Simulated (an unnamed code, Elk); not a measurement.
Convergence of HgSe

```yaml
crystal:
  lattice:
    - [0.00000, 3.03600, 3.03600]
    - [3.03600, 0.00000, 3.03600]
    - [3.03600, 3.03600, 0.00000]
  atoms:
    - { symbol: Hg, position: [0.00000, 0.00000, 0.00000] }
    - { symbol: Se, position: [0.75000, 0.75000, 0.75000] }
```

Atoms are numbered in the order listed.

The cell is COD entry 1538962, as deposited and not checked against the literature; nothing was relaxed.

No spin–orbit coupling, which matters for the heavy atoms here.

Sphere radii of the base run: Hg 2.46, Se 2.11 bohr.

Theory: DFT, PBE, all-electron APW+lo, Dirac cores, scalar-relativistic bands in Elk 11.2.3 with local patches.

The runs use a Γ-centred 8×8×8 k mesh, Fermi–Dirac smearing of 0.0136 eV, R·Kmax = 8 on the mean sphere radius, lmax = 10, no spin polarisation; the unnamed code's LAPW agrees with Elk's plain run of this crystal in finding no gap (where the two part, Elk's levels and gaps are left out). One setting is then changed at a time.

```
                              basis extension  free energy less the base's (meV/atom)  Hg1 1s below the Fermi level (eV)  charge in the sphere of Hg1 (e)  loops  basis size at Γ
                              as above (base)                                     0.0                           83046.34                           78.129     17              320
                                     nxlo = 1                                       ?                           83046.35                           78.128     17              334
              conduction local orbitals added                                       ?                           83046.33                           78.128     17              443
          nxoapwlo = 1 (LAPW in place of APW)                                    28.2                           83046.41                           78.126     17              320
      nxlo = 2 with conduction local orbitals                                    -5.2                           83046.33                           78.128     17              475
linearisation energies follow the Fermi level                                    -2.4                           83046.34                           78.128     17              320
```

Task: Fill in "free energy less the base's (meV/atom)" for the row "conduction local orbitals added".

Result: -2.8.

Task: Fill in "free energy less the base's (meV/atom)" for the row "nxlo = 1".

Result: -3.8.

Wall times with 2 atoms in the input: unnamed code, 40 s. They ran on one thread of various Arm Neoverse and Intel Xeon processors (where recorded). The times give a sense of scale. Some hosts were shared with other jobs. The unnamed code was a development build.
